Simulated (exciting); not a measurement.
An input for exciting sodium (TaC):

input.xml

```xml
<input>
  <title>TaC</title>
  <structure speciespath="./" tshift="false">
    <crystal scale="1">
      <basevect>0.000000000000 4.200861175043 4.200861175043</basevect>
      <basevect>4.200861175043 0.000000000000 4.200861175043</basevect>
      <basevect>4.200861175043 4.200861175043 0.000000000000</basevect>
    </crystal>
    <species speciesfile="Ta.xml" rmt="2.3">
      <atom coord="0.000000000000 0.000000000000 0.000000000000"/>
    </species>
    <species speciesfile="C.xml" rmt="1.45">
      <atom coord="0.500000000000 0.500000000000 0.500000000000"/>
    </species>
  </structure>
  <groundstate do="fromscratch" ngridk="10 10 10" rgkmax="7.5" gmaxvr="14" lmaxapw="10" lmaxmat="10" lmaxvr="8" xctype="LDA_PZ" stype="Methfessel-Paxton 1" swidth="0.00367493" nempty="14" ValenceRelativity="iora*" epsengy="1e-05" epspot="1e-05" maxscl="60" tforce="true" outputlevel="low"/>
</input>
```

Potentials or basis: all-electron LAPW+lo, shipped species files, valence relativity iora*.

The run is started by

```bash
$ OMP_NUM_THREADS=1 exciting_smp
```

**Question.** Does this run start?

**Answer.** The run stopped without a result. It printed:

Output:

```text
### Could not open .//C.xml
 ### Check if file exists and if it is well-formed XML.
```

Cost: the LDA-PZ single point behind this (2 atoms in its input) lasted 0.02 s of wall time on one thread of Arm Neoverse V1. The host was shared with other jobs, which can slow a run.
